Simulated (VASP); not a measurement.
CdHgTe2, 4 atoms in the cell. The structure is trigonal, space group R3m (No. 160). The conventional cell has a = 4.647 Å, b = 4.647 Å, c = 22.750 Å, α = 90.00°, β = 90.00°, γ = 120.00°. Cd (site symmetry 3m) has 4 Te at 2.84 Å as nearest neighbours. Around Hg (site symmetry 3m) lie 4 Te at 2.85 Å. Around Te (site symmetry 3m) lie 1 Cd at 2.84 Å and 3 Hg at 2.85 Å. Te (site symmetry 3m) has 3 Cd at 2.84 Å and 1 Hg at 2.85 Å as nearest neighbours. The cell comes from a database or a generator and needn't be the stable form of this composition.

| Property | Result |
| --- | --- |
| Program | VASP 6.6.1 |
| Task | single point |
| Functional | PBE |
| Potentials or basis | VASP PAW PBE potentials, release 64 (Cd, Hg, Te) |
| Cutoff | 520 eV |
| k mesh | 6 × 6 × 6 |
| Occupations | gaussian, width 0.1 eV |
| Spin | no spin polarisation |
| Dipole correction | no |
| Further INCAR settings | ALGO = Normal; EDIFF = 1e-07; NBANDS = 26 |

Potentials or basis: VASP PAW PBE potentials, release 64 (Cd, Hg, Te).

Command:

```sh
$ cat potpaw_PBE.64/Cd/POTCAR potpaw_PBE.64/Hg/POTCAR potpaw_PBE.64/Te/POTCAR > POTCAR
$ mpirun -np 1 vasp_std > vasp.out
```

Hardware: 1 thread of Intel(R) Xeon(R) Platinum 8488C (Sapphire Rapids), on a shared host.

**Question.** How long does it take, and how much memory?

**Answer.** It took 4.3 min on 1 thread of Intel(R) Xeon(R) Platinum 8488C (Sapphire Rapids), with other jobs on the host, peak memory 0.53 GiB. Counts: scf iterations 16, k points 32.
